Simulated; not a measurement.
Runs of the program on In. It takes space group I4/mmm (No. 139, tetragonal). Conventional cell: a = 3.251 Å, b = 3.251 Å, c = 4.947 Å, α = 90.00°, β = 90.00°, γ = 90.00°. Around In (site symmetry 4/mmm) lie 12 In at 3.25 to 3.38 Å.

```csv
task,level,spin,cell,k mesh,cutoff (eV),points for each segment of the path,gap on the mesh (eV),pressure (GPa),relaxed volume (Å³/atom)
band structure,BLYP,off,as given,11 × 11 × 11,420,14,none,6.2,-
band structure,r2SCAN,"SOC, no magnetisation",as given,8 × 8 × 8,500,14,none,0.0,-
relaxation of cell and atoms,BLYP,off,relaxed,11 × 11 × 11,420,-,none,0.0,31.17
band structure,r2SCAN,off,as given,11 × 11 × 11,500,14,none,(a),-
relaxation of cell and atoms,revPBE,off,relaxed,11 × 11 × 11,420,-,none,0.0,28.41
```

Alike in all rows: potentials or basis built-in PAW; smearing fermi-dirac 0.05 eV.

Task: Estimate the missing entries.

Result: (a) 0.2.

Caveats: the PAW data sets come from PBE, with cores solved anew for the run's functional, which leaves a small shift of forces and pressure; spin-orbit coupling is left out, which moves the levels of the heavy elements (some runs); the plane-wave basis is chosen anew once the cell has moved, so the energies of steps on either side of that aren't comparable (some runs); the volume moved by over 15 % (some runs); the volume moved by +19 % from the deposited cell, more than functionals usually miss (some runs).

A k mesh can miss the band edges, and rows without SOC leave out spin-orbit coupling on In.

A gap of «none» marks a metal or a gap under the smearing width.

Runs at the PBE level aren't shown here.

Wall time of the runs: BLYP band structure, 2.9 s; r2SCAN band structure, 5.7 s; revPBE cell relaxation, 7.6 s; BLYP cell relaxation, 15 s; r2SCAN band structure with spin-orbit coupling, 25 s. They ran on 2 threads of Arm Neoverse V1. Launch command: `dft run input.yaml --threads 2 --pin off --max-ram 5632MiB --backend cpu --events-out ev --progress --plain --runs-dir out`. This isn't a like-for-like benchmark. The hosts were shared, so the times are rough. The program was a development build.
